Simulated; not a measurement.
**Compressing CdAg: a fit and a missing row**

CdAg, Pm-3m, a = 3.346 Å. The structure is a COD entry; whether it is the stable form wasn't checked. The program: r2SCAN, PAW, 500 eV, Γ-centred 12×12×12 mesh on 2 atoms, Gaussian smearing 0.10 eV; no spin polarisation. Symmetry fixes shape and atoms, so the cell is only scaled; pressure is positive in compression.

```tsv
V (Å³/atom)	P (GPa)
16.489	?
17.051	10.63
17.613	6.36
18.176	2.85
18.738	-0.03
19.300	-2.39
19.862	-4.31
20.612	-6.32
```

Task: Take V0 = 18.738 Å³/atom, count pressures from its P0 = -0.03 GPa, fit the third-order Birch–Murnaghan form to the other rows, and predict the missing pressure.

Result: With the Eulerian strain f = ½[(V0/V)^(2/3) − 1] and y = (P − P0)/[3f(1 + 2f)^(5/2)], the form is the line y = B0 + 1.5 B0 (B0′ − 4) f. Rows (f, y): 0.03246, 93.5; 0.02107, 91.2; 0.01025, 89.0; -0.00975, 84.8; -0.01905, 82.5; -0.03078, 79.8. Means f = 0.0007000, y = 86.800; Σ(Δf)² = 0.003005, ΣΔfΔy = 0.6496; the slope is their ratio. y = 86.65 + 216.2 f GPa, so B0 = 86.7 GPa and B0′ = 4 + 2 × (216.2)/(3 × 86.65) = 5.66. At V = 16.489, f = 0.04449, y = 96.27 and P = 15.87 GPa. The run gave 15.83 GPa, so the fit is 0.04 GPa too high, a small miss on the scale of the series.

Wall time of the runs with 2 atoms in the input, where recorded: r2SCAN single point (7 runs), 5.8 to 8.4 s each; r2SCAN cell relaxation, 35 s. They ran on one thread of Arm Neoverse V2. Each time covers all that its run computed. The hosts were shared, and the program was a development build.
